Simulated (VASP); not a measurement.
# GaSe (R3m) in VASP: further runs

The runs below take GaSe through single point, with PBE.

Everything below comes from runs of VASP 6.6.1. Logs are shortened: lines on timing, memory, paths and dates and some standing lists are left out, and cuts for length are marked.

## (1) Starting point

The structure is trigonal, space group R3m (No. 160). Conventional cell: a = 3.774 Å, b = 3.774 Å, c = 26.114 Å, α = 90.00°, β = 90.00°, γ = 120.00°. Around Ga (site symmetry 3m) lie 1 Ga at 2.44 Å and 3 Se at 2.47 Å. Around Ga (site symmetry 3m) lie 1 Ga at 2.44 Å and 3 Se at 2.47 Å. Se (site symmetry 3m) has 3 Ga at 2.47 Å as nearest neighbours. Around Se (site symmetry 3m) lie 3 Ga at 2.47 Å.

Measurements of this composition are mostly on another form, of space group No. 187.

## (2) Single point, PBE

The input, INCAR:

```
  PREC = Accurate
  ENCUT = 520
  EDIFF = 1E-6
  ISMEAR = 0
  SIGMA = 0.02
  LREAL = F
  LASPH = T
  NELM = 100
  ALGO = Fast
  ISIF = 2
  LWAVE = F
  LCHARG = F
  GGA = PE
  NBANDS = 27
```

The input, KPOINTS:

```
Automatic mesh
0
Gamma
  9 9 9
```

The input, POSCAR:

```
GaSe
1.0
    1.8870902652      1.0895120726      8.7046986292
   -1.8870902652      1.0895120726      8.7046986292
    0.0000000000     -2.1790241452      8.7046986292
Ga Se
2 2
Direct
    0.9531865600      0.9531865600      0.9531865600
    0.0464604800      0.0464604800      0.0464604800
    0.2423276300      0.2423276300      0.2423276300
    0.4240253300      0.4240253300      0.4240253300
```

Potentials or basis: VASP PAW PBE potentials, release 64 (Ga_d, Se).

The run is started by

```console
$ cat potpaw_PBE.64/Ga_d/POTCAR potpaw_PBE.64/Se/POTCAR > POTCAR
$ mpirun -np 1 vasp_std > vasp.out
```

OUTCAR:

```text
PREC = Accurate
   ENCUT = 520
   EDIFF = 1E-6
   ISMEAR = 0
   LREAL = F
   LASPH = T
   NELM = 100
   ISIF = 2
   GGA = PE

 ion  position               nearest neighbor table
   1  0.953  0.953  0.953-   2 2.44   3 2.47   3 2.47   3 2.47
   2  0.046  0.046  0.046-   1 2.44   4 2.47   4 2.47   4 2.47
   3  0.242  0.242  0.242-   1 2.47   1 2.47   1 2.47
   4  0.424  0.424  0.424-   2 2.47   2 2.47   2 2.47

  LATTYP: Found a trigonal (rhomboedric) cell.
 ALAT       =     8.9732895000
 COS(alpha) =     0.9115471185

  Lattice vectors:

 A1 = (   1.8870902652,   1.0895120726,   8.7046986292)
 A2 = (  -1.8870902652,   1.0895120726,   8.7046986292)
 A3 = (   0.0000000000,  -2.1790241452,   8.7046986292)

Analysis of symmetry for initial positions (statically):
=====================================================================
 Subroutine PRICEL returns:
 Original cell was already a primitive cell.

 Routine SETGRP: Setting up the symmetry group for a
 trigonal (rhombohedral) supercell.

 Subroutine GETGRP returns: Found  6 space group operations
 (whereof  6 operations were pure point group operations)
 out of a pool of 12 trial point group operations.

The static configuration has the point symmetry C_3v.

Analysis of symmetry for dynamics (positions and initial velocities):
=====================================================================
 Subroutine PRICEL returns:
 Original cell was already a primitive cell.

 Routine SETGRP: Setting up the symmetry group for a
 trigonal (rhombohedral) supercell.

 Subroutine GETGRP returns: Found  6 space group operations
 (whereof  6 operations were pure point group operations)
 out of a pool of 12 trial point group operations.

The dynamic configuration has the point symmetry C_3v.

 Subroutine INISYM returns: Found  6 space group operations
 (whereof  6 operations are pure point group operations),
 and found     1 'primitive' translations

----------------------------------------------------------------------------------------

                                     Primitive cell

  volume of cell :     107.3816

  direct lattice vectors                    reciprocal lattice vectors
     1.887090265  1.089512073  8.704698629     0.264958179  0.152973676  0.038293495
    -1.887090265  1.089512073  8.704698629    -0.264958179  0.152973676  0.038293495
     0.000000000 -2.179024145  8.704698629     0.000000000 -0.305947352  0.038293495

  length of vectors
     8.973289500  8.973289500  8.973289500     0.308334516  0.308334516  0.308334516

  position of ions in fractional coordinates (direct lattice)
     0.953186560  0.953186560  0.953186560
     0.046460480  0.046460480  0.046460480
     0.242327630  0.242327630  0.242327630
     0.424025330  0.424025330  0.424025330

  ion indices of the primitive-cell ions
   primitive index   ion index
                 1           1
                 2           2
                 3           3
                 4           4

----------------------------------------------------------------------------------------

 KPOINTS: Automatic mesh

Automatic generation of k-mesh.
 Grid dimensions read from file:
 generate k-points for:    9    9    9

 Generating k-lattice:

  Cartesian coordinates                     Fractional coordinates (reciprocal lattice)
     0.029439798  0.016997075  0.004254833     0.111111111  0.000000000  0.000000000
    -0.029439798  0.016997075  0.004254833     0.000000000  0.111111111  0.000000000
     0.000000000 -0.033994150  0.004254833     0.000000000  0.000000000  0.111111111

  Length of vectors
     0.034259391  0.034259391  0.034259391

  Shift w.r.t. Gamma in fractional coordinates (k-lattice)
     0.000000000  0.000000000  0.000000000

 Subroutine IBZKPT returns following result:
 ===========================================

 Found     85 irreducible k-points:

 Following reciprocal coordinates:
            Coordinates               Weight
  0.000000  0.000000  0.000000      1.000000
  0.111111  0.000000  0.000000      6.000000
  0.222222  0.000000  0.000000      6.000000
  0.333333  0.000000  0.000000      6.000000
  0.444444  0.000000  0.000000      6.000000
  0.111111  0.111111  0.000000      6.000000
[... 16 lines left out ...]
 -0.333333  0.333333  0.000000      6.000000
  0.444444  0.444444  0.000000      6.000000
 [... further k-points ...]
   k-points           NKPTS =     85   k-points in BZ     NKDIM =     85   number of bands    NBANDS=     27
   number of dos      NEDOS =    301   number of ions     NIONS =      4
   total plane-waves  NPLWV = 343000
   dimension x,y,z NGX =    70 NGY =   70 NGZ =   70
   dimension x,y,z NGXF=   140 NGYF=  140 NGZF=  140
   ions per type =               2   2
   NGX,Y,Z   is equivalent  to a cutoff of  12.97, 12.97, 12.97 a.u.
   NGXF,Y,Z  is equivalent  to a cutoff of  25.94, 25.94, 25.94 a.u.
 SYSTEM =  unknown system
   PREC   = accura    normal or accurate (medium, high low for compatibility)
   ISTART =      0    job   : 0-new  1-cont  2-samecut
   ICHARG =      2    charge: 1-file 2-atom 10-const
   ISPIN  =      1    spin polarized calculation?
   LNONCOLLINEAR =      F non collinear calculations
   LSORBIT =      F    spin-orbit coupling
   LASPH  =      T    aspherical Exc in radial PAW
   ENCUT  =  520.0 eV  38.22 Ry    6.18 a.u.  16.68 16.68 16.68*2*pi/ulx,y,z
   NELM   =    100;   NELMIN=  2; NELMDL= -5     # of ELM steps
   EDIFF  = 0.1E-05   stopping-criterion for ELM
   LREAL  =      F    real-space projection
   EDIFFG = 0.1E-04   stopping-criterion for IOM
   NSW    =      0    number of steps for IOM
   IBRION =     -1    ionic relax: 0-MD 1-quasi-New 2-CG
   NFREE  =      0    steps in history (QN), initial steepest desc. (CG)
   ISIF   =      2    stress and relaxation
   ISYM   =      2    0-nonsym 1-usesym 2-fastsym
   POTIM  = 0.5000    time-step for ionic-motion
   TEBEG  =    0.0;   TEEND  =   0.0 temperature during run
   PSTRESS=    0.0 pullay stress
   NELECT =      38.0000    total number of electrons
   NUPDOWN=      -1.0000    fix difference up-down
   EMIN   =  10.00;   EMAX   =-10.00  energy-range for DOS
   EFERMI =   0.00;   METHOD = LEGACY
   ISMEAR =     0;   SIGMA  =   0.02  broadening in eV -4-tet -1-fermi 0-gaus
   EFERMI_NEDOS =   21; number of points for ismear=-14 and -15
   IALGO  =     68    algorithm
   IMIX   =      4    mixing-type and parameters
     AMIX     =   0.40;   BMIX     =  1.00
     AMIX_MAG =   1.60;   BMIX_MAG =  1.00
  volume/ion in A,a.u.               =      26.85       181.16
  Fermi-wavevector in a.u.,A,eV,Ry     =   1.157958  2.188223 18.243598  1.340867
  Thomas-Fermi vector in A             =   2.294565
   LORBIT       =      0    0 simple, 1 ext, 2 COOP (PROOUT), +10 PAW based schemes
   GGA     = PE    functional components
   LHFCALC =     F    Hartree Fock is set to
   AEXX    =    0.0000 exact exchange contribution
   IVDW    =     0    specifies the selected vdW correction
   LEPSILON=     F    determine dielectric tensor
   LRPA    =     F    only Hartree local field effects (RPA)
 non-spin polarized calculation
 RMM-DIIS sequential band-by-band and
 Gauss-broadening in eV      SIGMA  =   0.02
  energy-cutoff  :      520.00
  volume of cell :      107.38
 maximum number of plane-waves:      2909
 NGX is ok and might be reduce to    70
   NGX = 33   NGY = 33   NGZ = 33

 number of electron      38.0000005 magnetization

 Free energy of the ion-electron system (eV)
  ---------------------------------------------------
  ext. energy  EPLUGINS =         0.00000000
  ---------------------------------------------------
  free energy    TOTEN  =       -15.15583137 eV

  energy without entropy =      -15.15583137  energy(sigma->0) =      -15.15583137

 E-fermi :   2.4357     XC(G=0):  -8.6904

 val. band max:        2.2817747640   @ k =  -0.4444   0.4444   0.4444
 cond. band min:       3.6501211219   @ k =   0.4444   0.4444   0.4444
 fundamental gap:      1.3683463578
 Fermi energy:         2.4357009430

 k-point     1 :       0.0000    0.0000    0.0000
  band No.  band energies     occupation
      1     -12.5027      2.00000
      2     -12.3771      2.00000
      3     -12.3771      2.00000
      4     -12.3164      2.00000
      5     -12.3164      2.00000
      6     -12.3138      2.00000
[... 19 lines left out ...]
     26       8.9689      0.00000
     27       9.2116      0.00000

 k-point     2 :       0.1111    0.0000    0.0000
  band No.  band energies     occupation
      1     -12.5044      2.00000
      2     -12.4087      2.00000
      3     -12.3755      2.00000
      4     -12.3536      2.00000
      5     -12.3161      2.00000
      6     -12.3118      2.00000
[... 19 lines left out ...]
     26       9.0039      0.00000
     27       9.2358      0.00000

 k-point     3 :       0.2222    0.0000    0.0000
  band No.  band energies     occupation
      1     -12.5213      2.00000
      2     -12.4524      2.00000
      3     -12.4210      2.00000
      4     -12.3728      2.00000
      5     -12.3219      2.00000
      6     -12.3018      2.00000
[... 19 lines left out ...]
     26       9.1996      0.00000
     27       9.6720      0.00000

 k-point     4 :       0.3333    0.0000    0.0000
  band No.  band energies     occupation
      1     -12.5595      2.00000
      2     -12.4750      2.00000
      3     -12.4627      2.00000
      4     -12.3719      2.00000
      5     -12.3284      2.00000
      6     -12.2890      2.00000
[... 19 lines left out ...]
     26       9.7219      0.00000
     27      10.8471      0.00000
[... 516 lines left out ...]
      4     -12.3823      2.00000
      5     -12.3217      2.00000
      6     -12.2901      2.00000
[... 19 lines left out ...]
     26       9.9722      0.00000
     27      10.5132      0.00000

 k-point    23 :      -0.3333    0.3333    0.0000
  band No.  band energies     occupation
      1     -12.5871      2.00000
      2     -12.5135      2.00000
      3     -12.4622      2.00000
      4     -12.3857      2.00000
      5     -12.3169      2.00000
      6     -12.2943      2.00000
[... 19 lines left out ...]
     26      10.0577      0.00000
     27      10.4941      0.00000

 k-point    24 :       0.4444    0.4444    0.0000
  band No.  band energies     occupation
      1     -12.5842      2.00000
      2     -12.5043      2.00000
      3     -12.4624      2.00000
      4     -12.3721      2.00000
      5     -12.3327      2.00000
      6     -12.2797      2.00000
[... 19 lines left out ...]
     26      10.1620      0.00000
     27      10.8478      0.00000

 [... further k-points ...]

------------------------ aborting loop because EDIFF is reached ----------------------------------------

  FORCE on cell =-STRESS in cart. coord.  units (eV):
  Direction    XX          YY          ZZ          XY          YZ          ZX
  --------------------------------------------------------------------------------------
  -------------------------------------------------------------------------------------
  Total        1.3556440      1.3556440      1.3534119     -0.0000000      0.0000000      0.0000000
  in kB       20.2267697     20.2267697     20.1934655     -0.0000000      0.0000000      0.0000000
  external PRESSURE =      20.2156683 kB  Pullay stress =       0.0000000 kB

 VOLUME and BASIS-vectors are now :
 -----------------------------------------------------------------------------
  energy-cutoff  :      520.00
  volume of cell :      107.38
      direct lattice vectors                 reciprocal lattice vectors
     1.887090265  1.089512073  8.704698629     0.264958179  0.152973676  0.038293495
    -1.887090265  1.089512073  8.704698629    -0.264958179  0.152973676  0.038293495
     0.000000000 -2.179024145  8.704698629     0.000000000 -0.305947352  0.038293495

 POSITION                                       TOTAL-FORCE (eV/Angst)
 -----------------------------------------------------------------------------------
      0.00000      0.00000     24.89161         0.000000      0.000000      0.088494
      0.00000      0.00000      1.21327         0.000000      0.000000     -0.080763
      0.00000      0.00000      6.32817         0.000000      0.000000     -0.307279
      0.00000      0.00000     11.07304         0.000000     -0.000000      0.299548
 -----------------------------------------------------------------------------------
    total drift:                                0.000000      0.000000      0.000212

  FREE ENERGIE OF THE ION-ELECTRON SYSTEM (eV)
  ---------------------------------------------------
  free  energy   TOTEN  =       -15.1558313736 eV

  energy  without entropy=      -15.1558313736  energy(sigma->0) =      -15.15583137
```

It took 24 min on 1 thread of Intel Xeon Platinum 8488C (Sapphire Rapids), shared host; peak memory 0.81 GiB.

What came out:

| Property | Result |
| --- | --- |
| Free energy | -15.1558 eV |
| Pressure | 2.0 GPa |
| Largest force | 0.307 eV/Å |
| Band gap on the k mesh | 1.37 eV, indirect (least direct gap 1.39 eV) |

Forces on the atoms (eV/Å):
```
Ga   0.000  0.000  0.088
Ga   0.000  0.000 -0.081
Se   0.000  0.000 -0.307
Se   0.000  0.000  0.300
```

Levels at points of the mesh, in eV from the valence-band top:
```
           k point  band 17  band 18  band 19  band 20  band 21  band 22
(0.00, 0.00, 0.00)    -0.90    -0.90    -0.87     1.92     2.54     4.35
```

Caveat: an odd mesh through Γ misses points on the zone boundary, where band edges often lie.

## (3) Single point, PBE

The input, INCAR:

```
PREC = Accurate ; ENCUT = 520
EDIFF = 1E-6 ; ISMEAR = 1
SIGMA = 0.15 ; LREAL = False
LASPH = True ; NELM = 100
ALGO = Fast ; ISIF = 2
LWAVE = False ; LCHARG = True
GGA = PE ; LELF = True
LVHAR = True ; NBANDS = 27
```

The input, KPOINTS:

```
regular mesh
0
Gamma
  9 9 9
```

POSCAR is that of step 2.

Potentials or basis: VASP PAW PBE potentials, release 64 (Ga_d, Se).

The run is started by

```console
$ cat potpaw_PBE.64/Ga_d/POTCAR potpaw_PBE.64/Se/POTCAR > POTCAR
$ mpirun -np 1 vasp_std > vasp.out
```

Run time: 25 min. Hardware: 1 thread of Intel Xeon Platinum 8488C (Sapphire Rapids), shared host; peak memory 0.82 GiB.

The run converged. Its results:

* Free energy: -15.1556 eV
* Pressure: 2.0 GPa
* Largest force: 0.307 eV/Å
* Band gap on the k mesh: 1.37 eV, indirect (least direct gap 1.39 eV)

Forces on the atoms (eV/Å):
```
Ga   0.000  0.000  0.089
Ga   0.000  0.000 -0.081
Se   0.000  0.000 -0.307
Se   0.000  0.000  0.300
```

Levels at points of the mesh, in eV from the valence-band top:
```
           k point  band 15  band 16  band 17  band 18  band 19  band 20  band 21  band 22  band 23  band 24
(0.00, 0.00, 0.00)    -1.01    -1.01    -0.90    -0.90    -0.87     1.92     2.54     4.35     4.35     5.73
```

Caveat: an odd mesh through Γ misses points on the zone boundary, where band edges often lie. Expect the measured gap to be larger: semilocal functionals such as PBE lack the derivative discontinuity.
